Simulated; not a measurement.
The system is TaCuN2.

```
Ta Cu N
1.0
     1.56800    0.90529    5.81267
    -1.56800    0.90529    5.81267
     0.00000   -1.81057    5.81267
Ta Cu N
1 1 2
Direct
  0.50000 0.50000 0.50000
  0.00000 0.00000 0.00000
  0.88100 0.88100 0.88100
  0.11900 0.11900 0.11900
```

Base run:

- Program: an electronic-structure code
- Functional: r2SCAN0 form with a typed share of exact exchange
- Potentials or basis: built-in PAW
- Cutoff: 500 eV (not typed: the program's choice for these potentials)
- k mesh: 6 × 6 × 6
- Occupations: fermi-dirac, width 0.05 eV
- Spin: no spin polarisation

Its results: band gap on the k mesh 3.71 eV, indirect (least direct gap 4.29 eV); pressure 19.0 GPa; largest force 6.671 eV/Å.

Task: The run is repeated on the same cell with these changes: share of exact exchange from 0.35 to 0.5. What comes out?

Result: Band gap on the k mesh 4.78 eV, indirect (least direct gap 5.48 eV); pressure 18.3 GPa; largest force 6.624 eV/Å.

Caveats: spin-orbit coupling is left out, which moves the levels of the heavy elements; the PAW data sets come from PBE, with cores solved anew for the run's functional, which leaves a small shift of forces and pressure; forces of over 1 eV/Å show positions far from the minimum, so gaps and moduli don't describe the material at rest; the thresholds are loose for stress.

A k mesh can miss the band edges.

Timing: of two timed runs behind this (inputs of 4 atoms), the shorter took 96 s of wall time and the longer 97 s, on 2 threads of Arm Neoverse V1. Launch command: `dft run input.yaml --threads 2 --pin off --max-ram 5632MiB --backend cpu --events-out ev --progress --plain --runs-dir out`. The hosts were shared, so the times are rough. The program was a development build.
